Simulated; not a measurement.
# ThCu2P2: starts and ends of a spin-polarised SCF, part 2 of 2

How much does the result for ThCu2P2 depend on the starting moments? The same cell is run from several starts. We look at ThCu2P2: its deposited structure (space group P-3m1), with 5 atoms per cell. Source: COD entry 8103563; the sample's temperature and pressure aren't taken into account.

DFT PBE+U, PAW, plane waves, scalar-relativistic; U − J = 4 eV on Cu d. The steps go on from the part before.

### 5 Spin on, no moments given (the program may seed its own), plain SCF

Input file input.yaml:

```yaml
crystal:
  lattice:
    - [4.02799986, 0.0, 0.0]
    - [-2.01399993, 3.4883502, 0.0]
    - [0.0, 0.0, 6.469]
  atoms:
    - { symbol: P, position: [0.33333333, 0.66666667, 0.2645] }
    - { symbol: P, position: [0.66666667, 0.33333333, 0.7355] }
    - { symbol: Cu, position: [0.33333333, 0.66666667, 0.637] }
    - { symbol: Cu, position: [0.66666667, 0.33333333, 0.363] }
    - { symbol: Th, position: [0.0, 0.0, 0.0] }
hamiltonian:
  xc: pbe
  pseudopotentials: { kind: paw }
  hubbard: { sites: [{ species: Cu, l: d, u_eff: 4.0 }] }
basis:
  ecutwfc: 420
kpoints:
  mp_grid: { grid: [6, 6, 3] }
scf:
  occupations: { method: fermi_dirac, width: 0.05 }
  lower_state_search: "off"
output:
  forces: true
  stress: true
  write_density: true
  write_potential: true
  elf: true
  volumetric_format: npy
magnetization:
  spin_polarized: true
```

Command:

```sh
$ dft run input.yaml --threads 2 --pin off --max-ram 5120MiB --backend cpu --events-out ev --progress --plain --runs-dir out
```

The program printed, shortened:

```text
[... 3 lines as in an earlier run ...]
band count auto-derived: 37 (N_el = 60.0; filled up to band 30; 36 by the electrons, moments and atoms)
[... 12 lines as in an earlier run ...]
Bands: 37, of which v1, the nominal top of the filled ones, is band 30 counted from 1 (29 counted from 0)
[... 13 lines as in an earlier run ...]
SCF iter   1: F=—  HF=-28006.737319 eV  |F-HF|=—  |Δ(HF+E_count)|=         —  Δρ=1.82e-1 (↑1.82e-1 ↓1.82e-1)  dr2=1.54e2  dr2_m=0.00e0  M=0.000 μB ∫|m|=0.000 μB  β_m=0.30  ethr=3.10e-3  ⟨swp⟩=6.3  Hψ=2521  notcnv=0
[...]
[... 1 line as in an earlier run ...]
[...]
[... 1 line as in an earlier run ...]
[...]
SCF iter  15: F=-27998.328934 eV  HF=-27998.328934 eV  |F-HF|=4.80e-10  |Δ(HF+E_count)|=   2.38e-7  Δρ=2.74e-6 (↑2.74e-6 ↓2.74e-6)  dr2=1.98e-8  dr2_m=0.00e0  M=0.000 μB ∫|m|=0.000 μB  ethr=1.67e-10  ⟨swp⟩=13.5  Hψ=4672  notcnv=0
[...]
SCF converged after 15 iterations
Magnetization: 0.0000 μB (30.0000 up, 30.0000 down)
Absolute magnetization: 0.0000 μB (∫|ρ↑−ρ↓|)
Spin contamination: 0.0000 ħ² per cell (⟨S²⟩ above its minimum at these occupations)
Per-site moments (μB) at R_I (Å): [(0.0, 0.9940022812500001), (0.0, 0.9940022812500001), (0.0, 0.9940022812500001), (0.0, 0.9940022812500001), (0.0, 1.1909722090042234)]
Free energy (F): -27998.328934 eV
[...]
E sigma→0 (E₀):  -27998.328849 eV
Entropy (-TS):   -0.000169 eV (-0.034 meV/atom)
Fermi energy:    12.958354 eV
[... 34 lines left out: energy terms, forces, stress, bands ...]
Occupation matrices written to <dir>
```

Wall time 3.4 s (2 threads of Intel Xeon 6975P-C (Granite Rapids), shared host); peak memory 0.57 GiB.

This is the state of step 2 again (non-magnetic), after 15 iterations.

### 6 Parallel moments scaled by 1.5, plain SCF

Edit input.yaml of step 5 so:

```diff
@@ -8,5 +8,7 @@
     - { symbol: P, position: [0.66666667, 0.33333333, 0.7355] }
-    - { symbol: Cu, position: [0.33333333, 0.66666667, 0.637] }
-    - { symbol: Cu, position: [0.66666667, 0.33333333, 0.363] }
+    - { symbol: Cu, position: [0.33333333, 0.66666667, 0.637], spin: 1.5 }
+    - { symbol: Cu, position: [0.66666667, 0.33333333, 0.363], spin: 1.5 }
     - { symbol: Th, position: [0.0, 0.0, 0.0] }
+magnetization:
+  spin_polarized: true
 hamiltonian:
@@ -25,7 +27 @@
   stress: true
-  write_density: true
-  write_potential: true
-  elf: true
-  volumetric_format: npy
-magnetization:
-  spin_polarized: true
```

Command:

```sh
$ dft run input.yaml --threads 2 --pin off --max-ram 5120MiB --backend cpu --events-out ev --progress --plain --runs-dir out
```

The program printed, shortened:

```text
[... 28 lines as in an earlier run ...]
Starting moments: Σ|m| = 3 μB on 2 of 5 sites
[... 2 lines as in an earlier run ...]
SCF iter   1: F=—  HF=-28018.481781 eV  |F-HF|=—  |Δ(HF+E_count)|=         —  Δρ=4.88e-1 (↑3.20e-1 ↓4.88e-1)  dr2=8.06e2  dr2_m=6.86e0  M=5.595 μB ∫|m|=6.045 μB  β_m=1.00  ethr=3.10e-3  ⟨swp⟩=6.9  Hψ=5289  notcnv=0
[...]
[... 1 line as in an earlier run ...]
[...]
[... 1 line as in an earlier run ...]
[...]
spin-set hold released at iteration 6 (site moments contracting): the magnetisation degrees of freedom join the quasi-Newton model from the next iteration; the mixer history was flushed
[...]
SCF iter  16: F=-27998.328934 eV  HF=-27998.328934 eV  |F-HF|=7.28e-11  |Δ(HF+E_count)|=   2.10e-9  Δρ=1.75e-7 (↑1.75e-7 ↓1.61e-7)  dr2=3.54e-11  dr2_m=1.62e-11  M=0.000 μB ∫|m|=0.000 μB  ethr=2.73e-12  ⟨swp⟩=1.0  Hψ=3323  notcnv=0
WARN: the starting moments were not kept: the SCF closed with an absolute magnetisation of 9.7e-6 μB, where they sum to 3 μB in size (2 sites). That is at most 0.1 of that sum. Measured as dr2_m measures the in/out step, that magnetisation stands 6.6e-12 eV from none, at or under the [...]
SCF converged after 16 iterations
Magnetization: 0.0000 μB (30.0000 up, 30.0000 down)
Absolute magnetization: 0.0000 μB (∫|ρ↑−ρ↓|, with the PAW one-centre terms)
Spin contamination: 0.0000 ħ² per cell (⟨S²⟩ above its minimum at these occupations)
Per-site moments (μB) at R_I (Å): [(-1.4446359921238542e-6, 0.9940022812500001), (-1.4446359922576986e-6, 0.9940022812500001), (-3.3363093147251653e-7, 0.9940022812500001), (-3.336309314240162e-7, 0.9940022812500001), (7.221864240053475e-7, 1.1909722090042234)]
Free energy (F): -27998.328934 eV
[...]
E sigma→0 (E₀):  -27998.328849 eV
Entropy (-TS):   -0.000169 eV (-0.034 meV/atom)
Fermi energy:    12.958341 eV
[... 29 lines left out: energy terms, forces, stress ...]
Occupation matrices written to <dir>
```

It took 4.5 s on 2 threads of Intel Xeon 6975P-C (Granite Rapids), shared host; peak memory 0.57 GiB.

The run ends in the same state as step 2 (non-magnetic); it took 16 iterations.

### 7 All ends together

```csv
step,iterations,state,moments of Cu3 Cu4 (μB),total (μB),gap (eV),pressure (GPa),above lowest (meV/atom)
2,16,1,0.00 0.00,0.00,0.55,1.9,0.0
3,17,1,0.00 0.00,0.00,0.55,1.9,0.0
4,12,1,0.00 0.00,0.00,0.55,1.9,0.0
5,15,1,0.00 0.00,0.00,0.55,1.9,0.0
6,16,1,0.00 0.00,0.00,0.55,1.9,0.0
```

States are numbered from the lowest. Starts by step: 2 parallel moments, plain SCF; 3 opposed moments +-, plain SCF; 4 no spin polarisation; 5 spin on, no moments given (the program may seed its own), plain SCF; 6 parallel moments scaled by 1.5, plain SCF.

The 5 runs of this session took 24 s in all, from 2.8 s to 7.8 s each.

Decimal logarithm of the largest residual (eV) by iteration, counted through all cycles of a run:

```csv
iteration,step 2,step 3,step 4,step 5,step 6
1,2.9,2.9,2.2,2.2,2.9
2,1.8,1.8,1.6,1.0,1.8
3,1.2,1.2,0.6,0.3,1.3
4,0.6,0.6,-0.2,0.6,0.8
5,0.5,0.5,-0.9,0.0,0.6
7,-0.2,-0.2,-3.0,-0.3,0.0
8,-2.9,-2.6,-2.8,-1.6,-1.7
10,-3.7,-3.8,-6.5,-2.2,-2.3
11,-4.4,-4.4,-7.8,-3.0,-3.8
13,-6.1,-6.1,-,-5.1,-6.0
14,-6.8,-6.5,-,-6.5,-6.7
16,-10.3,-8.0,-,-,-10.5
17,-,-9.8,-,-,-
```

### 8 Results

The summary covers parts 1 to 2.

| quantity | value |
| --- | --- |
| distinct states | 1 from 5 converged runs |
| lowest state | non-magnetic |
| total moment | 0.00 μB per cell |
| gap on the k-mesh | 0.55 eV |
| pressure | 1.9 GPa |
| largest force | 0.093 eV/Å |

In words: Distinct end states: 1, from 5 converged runs. Spin polarisation gains nothing here: every starting moment dies out. These are lowest states among those tried, not proven ground states.
